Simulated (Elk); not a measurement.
GdTe (Fm-3m): Fourier components of the computed spin density

```yaml
crystal:
  lattice:
    - [0.00000, 3.11293, 3.11293]
    - [3.11293, 0.00000, 3.11293]
    - [3.11293, 3.11293, 0.00000]
  atoms:
    - { symbol: Gd, position: [0.00000, 0.00000, 0.00000] }
    - { symbol: Te, position: [0.50000, 0.50000, 0.50000] }
```

The source of the geometry is a structure from the Materials Project; atoms and cell stay fixed.

Settings: LDA, 9×9×9 k mesh, Fermi–Dirac smearing of 0.03 eV. Elk is version 11.2.3 with local patches, all-electron APW+lo. Site moments are integrated in spheres about the atoms. Seed fields start moments on Gd1↑. DFT+U: U = 4.5 eV, J = 0.5 eV on Gd f.

Site moments (μB): Gd1 7.07, Te2 -0.04. Cell moment 7.14 μB.

F_M is the Fourier component of the spin density over the cell (no orbital part, no thermal factor), F_c that of the electron density; indices refer to the reciprocal vectors of the cell shown.

```
   h k l  equivalent reflections  sin θ/λ (1/Å)  size of F_M (μB/cell)  size of F_c (e/cell)
   0 0 0                       1          0.000                  7.140                116.00
   0 1 0                       8          0.139                  6.215                 11.07
 0 -1 -1                       6          0.161                  5.881                 99.47
   2 1 1                      12          0.227                  4.996                 90.63
 0 -1 -2                      24          0.266                  4.459                 10.34
  -2 0 0                       8          0.278                  4.313                 84.41
   0 2 2                       6          0.321                  3.734                 79.65
  -1 2 0                      24          0.350                  3.372                  9.25
-1 -2 -3                      24          0.359                  3.263                 75.60
   2 3 3                      24          0.393                  2.868                 72.19
   3 1 3                      24          0.417                  2.600                  8.55
   0 3 0                       8          0.417                  2.609                  8.58
-2 -2 -4                      12          0.454                  2.236                 66.66
 2 -2 -1                      48          0.475                  2.046                  8.12
  3 -1 0                      24          0.482                  1.985                 64.36
   3 3 0                       6          0.482                  1.984                 64.36
   3 4 1                      24          0.508                  1.766                 62.29
   4 3 4                      24          0.527                  1.623                  7.77
 0 -2 -4                      24          0.533                  1.574                 60.42
   4 0 0                       8          0.556                  1.405                 58.72
   5 2 2                      24          0.574                  1.295                  7.45
   3 0 4                      24          0.574                  1.297                  7.44
  3 1 -2                      24          0.579                  1.256                 57.15
 -2 3 -1                      48          0.601                  1.123                 55.72
   4 5 4                      24          0.617                  1.037                  7.13
 -2 -4 1                      48          0.617                  1.039                  7.13
   0 4 4                       6          0.642                  0.903                 53.15
   5 5 3                      24          0.657                  0.831                  6.81
 0 -1 -5                      24          0.662                  0.804                 52.01
 -4 -3 1                      24          0.662                  0.807                 52.01
 -3 -3 2                      24          0.681                  0.721                 50.94
   3 6 3                      12          0.681                  0.718                 50.94
-3 -6 -2                      48          0.696                  0.663                  6.49
-5 -5 -5                       8          0.696                  0.662                  6.49
  0 2 -4                      24          0.700                  0.641                 49.94
   6 4 2                      24          0.718                  0.573                 48.99
```

Question: One atom carries nearly all of the moment. What form factor |F_M|/|F_M(000)| does (0 1 0) give?

Answer: 0.87 at sin θ/λ = 0.139 1/Å.

Elk makes no search for lower states. Spin–orbit coupling is left out although heavy atoms are present. With open f shells a run can end in a state that isn't the lowest. None of this fixes the real material's magnetic order: only patterns that fit the cell were computed, at zero temperature, with a functional that can overstate moments.

Timing: the Elk run behind this (2 atoms in its input) took 76 s (wall time) on 2 threads of Arm Neoverse V1. Launch command: `OMP_NUM_THREADS=2 elk`. The host was shared, so the time is rough.
